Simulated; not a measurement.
Input and command of a calculation (plane waves; scalar-relativistic PAW potentials unless the input names others):

```yaml
crystal:
  lattice:
    - [4.8745504583, 0.0, 0.0]
    - [0.0, 4.8745504583, 0.0]
    - [0.0, 0.0, 7.2080852097]
  atoms:
    - { symbol: Si, position: [0.0, 0.0, 0.0] }
    - { symbol: Si, position: [0.0, 0.5, 0.25] }
    - { symbol: Si, position: [0.5, 0.5, 0.5] }
    - { symbol: Si, position: [0.5, 0.0, 0.75] }
    - { symbol: O, position: [0.112532041, 0.25, 0.125] }
    - { symbol: O, position: [0.25, 0.612532041, 0.375] }
    - { symbol: O, position: [0.75, 0.387467959, 0.375] }
    - { symbol: O, position: [0.887467959, 0.75, 0.125] }
    - { symbol: O, position: [0.612532041, 0.75, 0.625] }
    - { symbol: O, position: [0.75, 0.112532041, 0.875] }
    - { symbol: O, position: [0.25, 0.887467959, 0.875] }
    - { symbol: O, position: [0.387467959, 0.25, 0.625] }
basis:
  ecutwfc: 500
kpoints:
  mp_grid: { grid: [6, 6, 4] }
hamiltonian:
  xc: r2scan
scf:
  occupations: { method: gaussian, width: 0.02 }
  max_iter: [1, 2]
output:
  forces: true
  eigenvalues: true
  stress: true
```

```bash
dft run input.yaml --threads 1 --pin off --max-ram 2560MiB --backend cpu --events-out ev --progress --plain --runs-dir out
```

Question: Will this input run?

Answer: The program refuses it, because of a value of the wrong type (scf.max_iter: not typed → [1, 2]). Without that key it is accepted.

Abridged log:
```
Error: YAML parse error: error: line 27 column 13: expected string scalar
  --> <input>:27:13
   |
25 | scf:
26 |   occupations: { method: gaussian, width: 0.02 }
27 |   max_iter: [1, 2]
   |             ^ expected string scalar
28 | output:
29 |   forces: true
   |
```